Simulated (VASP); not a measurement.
# PtSe2 in VASP: further runs

Runs on PtSe2. Level: PBE+D3(BJ). Tasks: relaxation of cell and atoms.

All numbers are computed with VASP 6.6.1; they aren't measurements. Logs are shortened: lines on timing, memory, paths and dates and some standing lists are left out, and cuts for length are marked.

## Step 1: The slab as given

The cell holds a slab with vacuum, 6 atoms: a = 3.724 Å, b = 3.724 Å, c = 25.593 Å, α = 90.00°, β = 90.00°, γ = 120.00°.

## Step 2: Relaxation of cell and atoms, PBE+D3(BJ)

INCAR

```
PREC     = Accurate       # precision mode
ENCUT    = 600            # plane-wave cutoff, eV
EDIFF    = 1E-6           # SCF threshold, eV
ISMEAR   = 0              # smearing method
SIGMA    = 0.03           # smearing width, eV
LREAL    = False          # projectors in reciprocal space
LASPH    = True           # aspherical terms in the spheres
NELM     = 80             # most SCF steps
ALGO     = Normal         # electronic algorithm
ISIF     = 3              # what is computed and relaxed
LWAVE    = False          # write WAVECAR
LCHARG   = False          # write CHGCAR
GGA      = PE             # functional
IVDW     = 12             # dispersion correction
IBRION   = 2              # ionic algorithm
NSW      = 90             # ionic steps
EDIFFG   = -0.01          # ionic threshold
LATTICE_CONSTRAINTS= .TRUE. .TRUE. .FALSE.
KPAR     = 4
```

KPOINTS

```
regular mesh
0
Gamma
  9 9 1
```

POSCAR

```
PtSe2
1.0
    3.7240000000      0.0000000000      0.0000000000
   -1.8620000000      3.2250786000      0.0000000000
    0.0000000000      0.0000000000     25.5930000000
Se Pt
4 2
Direct
    0.6666666700      0.3333333300      0.3516586600
    0.3333333300      0.6666666700      0.4505528900
    0.6666666700      0.3333333300      0.5494471100
    0.3333333300      0.6666666700      0.6483413400
    0.0000000000      0.0000000000      0.4011057700
    0.0000000000      0.0000000000      0.5988942300
```

Potentials or basis: VASP PAW PBE potentials, release 64 (Se, Pt).

Started as:

```sh
$ cat potpaw_PBE.64/Se/POTCAR potpaw_PBE.64/Pt/POTCAR > POTCAR
$ mpirun -np 4 vasp_std > vasp.out
```

OUTCAR:

```text
PREC = Accurate
   ENCUT = 600
   EDIFF = 1E-6
   ISMEAR = 0
   LREAL = False
   LASPH = True
   NELM = 80
   ISIF = 3
   GGA = PE
   IVDW = 12
   IBRION = 2
   NSW = 90
   EDIFFG = -0.01
 IVDW          = 12

 ion  position               nearest neighbor table
   1  0.667  0.333  0.352-   5 2.49   5 2.49   5 2.49
   2  0.333  0.667  0.451-   5 2.49   5 2.49   5 2.49
   3  0.667  0.333  0.549-   6 2.49   6 2.49   6 2.49
   4  0.333  0.667  0.648-   6 2.49   6 2.49   6 2.49
   5  0.000  0.000  0.401-   1 2.49   1 2.49   1 2.49   2 2.49   2 2.49   2 2.49
   6  0.000  0.000  0.599-   4 2.49   4 2.49   4 2.49   3 2.49   3 2.49   3 2.49

  LATTYP: Found a hexagonal cell.
 ALAT       =     3.7240000000
 C/A-ratio  =     6.8724489796

  Lattice vectors:

 A1 = (   3.7240000000,   0.0000000000,   0.0000000000)
 A2 = (  -1.8620000000,   3.2250786000,   0.0000000000)
 A3 = (   0.0000000000,   0.0000000000,  25.5930000000)

Analysis of symmetry for initial positions (statically):
=====================================================================
 Subroutine PRICEL returns:
 Original cell was already a primitive cell.

 Routine SETGRP: Setting up the symmetry group for a
 hexagonal supercell.

 Subroutine GETGRP returns: Found 12 space group operations
 (whereof 12 operations were pure point group operations)
 out of a pool of 24 trial point group operations.

The static configuration has the point symmetry D_3d.

Analysis of symmetry for dynamics (positions and initial velocities):
=====================================================================
 Subroutine PRICEL returns:
 Original cell was already a primitive cell.

 Routine SETGRP: Setting up the symmetry group for a
 hexagonal supercell.

 Subroutine GETGRP returns: Found 12 space group operations
 (whereof 12 operations were pure point group operations)
 out of a pool of 24 trial point group operations.

The dynamic configuration has the point symmetry D_3d.

 Subroutine INISYM returns: Found 12 space group operations
 (whereof 12 operations are pure point group operations),
 and found     1 'primitive' translations

----------------------------------------------------------------------------------------

                                     Primitive cell

  volume of cell :     307.3769

  direct lattice vectors                    reciprocal lattice vectors
     3.724000000  0.000000000  0.000000000     0.268528464  0.155034981  0.000000000
    -1.862000000  3.225078600  0.000000000     0.000000000  0.310069962  0.000000000
     0.000000000  0.000000000 25.593000000     0.000000000  0.000000000  0.039073184

  length of vectors
     3.724000000  3.723999997 25.593000000     0.310069962  0.310069962  0.039073184

  position of ions in fractional coordinates (direct lattice)
     0.666666670  0.333333330  0.351658660
     0.333333330  0.666666670  0.450552890
     0.666666670  0.333333330  0.549447110
     0.333333330  0.666666670  0.648341340
     0.000000000  0.000000000  0.401105770
     0.000000000  0.000000000  0.598894230

  ion indices of the primitive-cell ions
   primitive index   ion index
                 1           1
                 2           2
                 3           3
                 4           4
                 5           5
                 6           6

----------------------------------------------------------------------------------------

 KPOINTS: regular mesh

Automatic generation of k-mesh.
 Grid dimensions read from file:
 generate k-points for:    9    9    1

 Generating k-lattice:

  Cartesian coordinates                     Fractional coordinates (reciprocal lattice)
     0.029836496  0.017226109  0.000000000     0.111111111  0.000000000  0.000000000
     0.000000000  0.034452218  0.000000000     0.000000000  0.111111111  0.000000000
     0.000000000  0.000000000  0.039073184     0.000000000  0.000000000  1.000000000

  Length of vectors
     0.034452218  0.034452218  0.039073184

  Shift w.r.t. Gamma in fractional coordinates (k-lattice)
     0.000000000  0.000000000  0.000000000

 Subroutine IBZKPT returns following result:
 ===========================================

 Found     12 irreducible k-points:

 Following reciprocal coordinates:
            Coordinates               Weight
  0.000000  0.000000  0.000000      1.000000
  0.111111  0.000000  0.000000      6.000000
  0.222222  0.000000  0.000000      6.000000
  0.333333  0.000000  0.000000      6.000000
  0.444444  0.000000  0.000000      6.000000
  0.111111  0.111111  0.000000      6.000000
  0.222222  0.111111  0.000000     12.000000
  0.333333  0.111111  0.000000     12.000000
  0.444444  0.111111  0.000000      6.000000
  0.222222  0.222222  0.000000      6.000000
  0.333333  0.222222  0.000000     12.000000
  0.333333  0.333333  0.000000      2.000000
   k-points           NKPTS =     12   k-points in BZ     NKDIM =     12   number of bands    NBANDS=     26
   number of dos      NEDOS =    301   number of ions     NIONS =      6
   total plane-waves  NPLWV = 189000
   dimension x,y,z NGX =    30 NGY =   30 NGZ =  210
   dimension x,y,z NGXF=    60 NGYF=   60 NGZF=  420
   ions per type =               4   2
   NGX,Y,Z   is equivalent  to a cutoff of  13.39, 13.39, 13.64 a.u.
   NGXF,Y,Z  is equivalent  to a cutoff of  26.79, 26.79, 27.28 a.u.
 SYSTEM =  unknown system
   PREC   = accura    normal or accurate (medium, high low for compatibility)
   ISTART =      0    job   : 0-new  1-cont  2-samecut
   ICHARG =      2    charge: 1-file 2-atom 10-const
   ISPIN  =      1    spin polarized calculation?
   LNONCOLLINEAR =      F non collinear calculations
   LSORBIT =      F    spin-orbit coupling
   LASPH  =      T    aspherical Exc in radial PAW
   ENCUT  =  600.0 eV  44.10 Ry    6.64 a.u.   7.44  7.44 51.12*2*pi/ulx,y,z
   NELM   =     80;   NELMIN=  2; NELMDL= -5     # of ELM steps
   EDIFF  = 0.1E-05   stopping-criterion for ELM
   LREAL  =      F    real-space projection
   EDIFFG = -.1E-01   stopping-criterion for IOM
   NSW    =     90    number of steps for IOM
   IBRION =      2    ionic relax: 0-MD 1-quasi-New 2-CG
   NFREE  =      1    steps in history (QN), initial steepest desc. (CG)
   ISIF   =      3    stress and relaxation
   ISYM   =      2    0-nonsym 1-usesym 2-fastsym
   POTIM  = 0.5000    time-step for ionic-motion
   TEBEG  =    0.0;   TEEND  =   0.0 temperature during run
   PSTRESS=    0.0 pullay stress
   NELECT =      44.0000    total number of electrons
   NUPDOWN=      -1.0000    fix difference up-down
   EMIN   =  10.00;   EMAX   =-10.00  energy-range for DOS
   EFERMI =   0.00;   METHOD = LEGACY
   ISMEAR =     0;   SIGMA  =   0.03  broadening in eV -4-tet -1-fermi 0-gaus
   EFERMI_NEDOS =   21; number of points for ismear=-14 and -15
   IALGO  =     38    algorithm
   IMIX   =      4    mixing-type and parameters
     AMIX     =   0.40;   BMIX     =  1.00
     AMIX_MAG =   1.60;   BMIX_MAG =  1.00
  volume/ion in A,a.u.               =      51.23       345.71
  Fermi-wavevector in a.u.,A,eV,Ry     =   0.856384  1.618332  9.978431  0.733394
  Thomas-Fermi vector in A             =   1.973278
   LORBIT       =      0    0 simple, 1 ext, 2 COOP (PROOUT), +10 PAW based schemes
   GGA     = PE    functional components
   LHFCALC =     F    Hartree Fock is set to
   AEXX    =    0.0000 exact exchange contribution
   IVDW    =    12    specifies the selected vdW correction
   LEPSILON=     F    determine dielectric tensor
   LRPA    =     F    only Hartree local field effects (RPA)
 conjugate gradient relaxation of ions
 non-spin polarized calculation
 Gauss-broadening in eV      SIGMA  =   0.03
  energy-cutoff  :      600.00
  volume of cell :      307.38
 maximum number of plane-waves:     10339
 NGX is ok and might be reduce to    30
   NGX = 15   NGY = 15   NGZ =103

--------------------------------------- Ionic step        1  -------------------------------------------

 number of electron      44.0000001 magnetization

 Free energy of the ion-electron system (eV)
  ---------------------------------------------------
  ext. energy  EPLUGINS =         0.00000000
  ---------------------------------------------------
  free energy    TOTEN  =       -28.43750433 eV

  energy without entropy =      -28.43750433  energy(sigma->0) =      -28.43750433

------------------------ aborting loop because EDIFF is reached ----------------------------------------

 Edisp (eV)   -2.29984

 E8    (eV) :    -1.0225

  FORCE on cell =-STRESS in cart. coord.  units (eV):
  Direction    XX          YY          ZZ          XY          YZ          ZX
  --------------------------------------------------------------------------------------
  -------------------------------------------------------------------------------------
  Total       2.51289     2.51289     2.49586    -0.00000     0.00000     0.00000
  in kB      13.09825    13.09825    13.00949    -0.00000     0.00000     0.00000
  external pressure =       13.07 kB  Pullay stress =        0.00 kB
[... 109 lines left out ...]
  FREE ENERGIE OF THE ION-ELECTRON SYSTEM (eV)
  ---------------------------------------------------
  free  energy   TOTEN  =       -30.7770095868 eV

  energy  without entropy=      -30.7770095868  energy(sigma->0) =      -30.77700959

[... ionic steps 4 to 22 ...]

--------------------------------------- Ionic step       23  -------------------------------------------

 number of electron      43.9999998 magnetization

------------------------ aborting loop because EDIFF is reached ----------------------------------------

 Edisp (eV)   -2.30498

 E8    (eV) :    -1.0257
[... 77 lines left out ...]
  energy  without entropy=      -30.7953604843  energy(sigma->0) =      -30.79536048

--------------------------------------- Ionic step       25  -------------------------------------------

 number of electron      43.9999998 magnetization

 Free energy of the ion-electron system (eV)
  ---------------------------------------------------
  ext. energy  EPLUGINS =         0.00000000
  ---------------------------------------------------
  free energy    TOTEN  =       -28.48905276 eV

  energy without entropy =      -28.48905276  energy(sigma->0) =      -28.48905276

 E-fermi :  -0.2754     XC(G=0):  -4.6930

 val. band max:       -0.4188040778   @ k =   0.1111   0.0000   0.0000
 cond. band min:      -0.0670002733   @ k =   0.2222   0.0000   0.0000
 fundamental gap:      0.3518038045
 Fermi energy:        -0.2754207580

 k-point     1 :       0.0000    0.0000    0.0000
  band No.  band energies     occupation
      1     -15.7003      2.00000
      2     -15.2323      2.00000
      3     -13.9014      2.00000
      4     -13.2916      2.00000
      5      -6.9826      2.00000
      6      -6.4784      2.00000
[... 374 lines left out ...]
  FREE ENERGIE OF THE ION-ELECTRON SYSTEM (eV)
  ---------------------------------------------------
  free  energy   TOTEN  =       -30.7954049685 eV

  energy  without entropy=      -30.7954049685  energy(sigma->0) =      -30.79540497

 reached required accuracy - stopping structural energy minimisation
```

Run time: 5.2 min. Hardware: 4 MPI ranks of AMD EPYC 9R45 (Zen 5), shared host; peak memory 0.56 GiB.

Results:

| Quantity | Value |
| --- | --- |
| Free energy | -30.7954 eV |
| Relaxed volume | 51.49 Å³/atom |
| Relaxed cell | a = 3.733 Å, b = 3.733 Å, c = 25.593 Å, α = 90.00°, β = 90.00°, γ = 120.00° |
| Space group after relaxing (to 0.05 Å) | P-3m1 (No. 164) |
| Energy gained by relaxing | 9.7 meV/atom |
| Ionic steps | 25 |
| Largest force after relaxing | 0.008 eV/Å |
| Band gap on the k mesh | 0.35 eV, indirect (least direct gap 0.79 eV) |
| Dispersion energy per atom | -0.384 eV |

Forces on the atoms (eV/Å):
```
Se   0.000  0.000  0.001
Se   0.000  0.000 -0.005
Se   0.000  0.000  0.005
Se   0.000  0.000 -0.001
Pt   0.000  0.000  0.008
Pt   0.000  0.000 -0.008
```

The path:
```tsv
step	energy change (eV)	largest force (eV/Å)	pressure (GPa)	volume (Å³)
1	0.0000	0.6631	1.31	307.38
2	0.0066	0.2822	-1.51	319.92
3	-0.0397	0.1879	-0.12	313.28
4	-0.0488	0.1632	-0.08	311.57
5	-0.0543	0.1463	0.00	308.82
6	-0.0564	0.0362	-0.06	308.19
7	-0.0564	0.0235	-0.05	308.29
8	-0.0565	0.0143	-0.02	308.22
9	-0.0565	0.0223	0.02	308.11
10	-0.0566	0.0219	0.02	308.12
11	-0.0566	0.0232	0.02	308.17
12	-0.0567	0.0274	0.01	308.26
13	-0.0568	0.0334	0.00	308.45
14	-0.0570	0.0450	0.00	308.83
15	-0.0570	0.0684	-0.03	309.58
16	-0.0571	0.0543	-0.01	309.13
17	-0.0573	0.0301	-0.03	309.27
18	-0.0575	0.0368	-0.07	309.51
19	-0.0577	0.0434	-0.01	309.24
20	-0.0577	0.0483	0.02	309.04
21	-0.0577	0.0583	0.09	308.64
22	-0.0578	0.0514	0.03	308.93
23	-0.0580	0.0214	0.01	308.92
24	-0.0580	0.0252	-0.01	308.91
25	-0.0581	0.0081	0.00	308.92
```

Final structure:
```yaml
crystal:
  lattice:
    - [3.73333, 0.00000, 0.00000]
    - [-1.86666, 3.23316, 0.00000]
    - [0.00000, 0.00000, 25.59300]
  atoms:
    - { symbol: Se, position: [0.66667, 0.33333, 0.35140] }
    - { symbol: Se, position: [0.33333, 0.66667, 0.45346] }
    - { symbol: Se, position: [0.66667, 0.33333, 0.54654] }
    - { symbol: Se, position: [0.33333, 0.66667, 0.64860] }
    - { symbol: Pt, position: [0.00000, 0.00000, 0.40303] }
    - { symbol: Pt, position: [0.00000, 0.00000, 0.59697] }
```

Caveat: spin-orbit coupling is left out, which moves the levels of the heavy elements.

## Step 3: Relaxation of cell and atoms, PBE+D3(BJ)

This run uses another cell than the first one, of 51.49 Å³/atom, 1.005 times its volume.

INCAR, as its differences from that of step 2:

```diff
@@ -2,3 +2,3 @@
 ENCUT    = 600            # plane-wave cutoff, eV
-EDIFF    = 1E-6           # SCF threshold, eV
+EDIFF    = 1E-7           # SCF threshold, eV
 ISMEAR   = 0              # smearing method
@@ -16,3 +16,3 @@
 NSW      = 90             # ionic steps
-EDIFFG   = -0.01          # ionic threshold
+EDIFFG   = -0.005         # ionic threshold
 LATTICE_CONSTRAINTS= .TRUE. .TRUE. .FALSE.
```

KPOINTS is that of step 2.

POSCAR

```
PtSe2                                   
1.0
    3.7333271847      0.0000000000      0.0000000000
   -1.8666635923      3.2331561788      0.0000000000
    0.0000000000      0.0000000000     25.5930000000
  Se              Pt            
     4     2
Direct
     0.6666666699999979    0.3333333300000021    0.3514030516361243
     0.3333333300000021    0.6666666699999979    0.4534619024105840
     0.6666666699999979    0.3333333300000021    0.5465380975894161
     0.3333333300000021    0.6666666699999979    0.6485969483638759
     0.0000000000000000    0.0000000000000000    0.4030273949698738
     0.0000000000000000    0.0000000000000000    0.5969726050301263
```

Potentials or basis: VASP PAW PBE potentials, release 64 (Se, Pt).

Started as:

```sh
$ cat potpaw_PBE.64/Se/POTCAR potpaw_PBE.64/Pt/POTCAR > POTCAR
$ mpirun -np 4 vasp_std > vasp.out
```

Run time: 1.9 min. Hardware: 4 MPI ranks of AMD EPYC 9R45 (Zen 5), shared host; peak memory 0.55 GiB.

The run converged. Its results:

```yaml
Free_energy: -30.7955 eV
Relaxed_volume: 51.51 Å³/atom
Relaxed_cell: a = 3.734 Å, b = 3.734 Å, c = 25.593 Å, α = 90.00°, β = 90.00°, γ = 120.00°
Space_group_after_relaxing_to_0.05_Å: P-3m1 (No. 164)
Energy_gained_by_relaxing: 0.0 meV/atom
Ionic_steps: 9
Largest_force_after_relaxing: 0.003 eV/Å
Band_gap_on_the_k_mesh: 0.35 eV, indirect (least direct gap 0.79 eV)
Dispersion_energy_per_atom: -0.384 eV
```

Forces on the atoms (eV/Å):
```
Se   0.000  0.000  0.002
Se   0.000  0.000  0.003
Se   0.000  0.000 -0.003
Se   0.000  0.000 -0.002
Pt   0.000  0.000  0.001
Pt   0.000  0.000 -0.001
```

Final structure:
```cif
data_structure
_symmetry_space_group_name_H-M 'P 1'
_symmetry_Int_Tables_number 1
_cell_length_a 3.7340
_cell_length_b 3.7340
_cell_length_c 25.5930
_cell_angle_alpha 90.000
_cell_angle_beta 90.000
_cell_angle_gamma 120.000
_cell_volume 309.04
loop_
_atom_site_label
_atom_site_type_symbol
_atom_site_fract_x
_atom_site_fract_y
_atom_site_fract_z
_atom_site_occupancy
Se1 Se 0.66667 0.33333 0.35144 1
Se2 Se 0.33333 0.66667 0.45345 1
Se3 Se 0.66667 0.33333 0.54655 1
Se4 Se 0.33333 0.66667 0.64856 1
Pt1 Pt 0.00000 0.00000 0.40305 1
Pt2 Pt 0.00000 0.00000 0.59695 1
```

Levels at points of the mesh, in eV from the valence-band top:
```tsv
k point	band 18	band 19	band 20	band 21	band 22	band 23	band 24	band 25	band 26
(0.00, 0.00, 0.00)	-1.20	-1.20	-0.90	-0.90	-0.26	1.70	1.70	2.21	2.21
```

Caveat: spin-orbit coupling is left out, which moves the levels of the heavy elements.
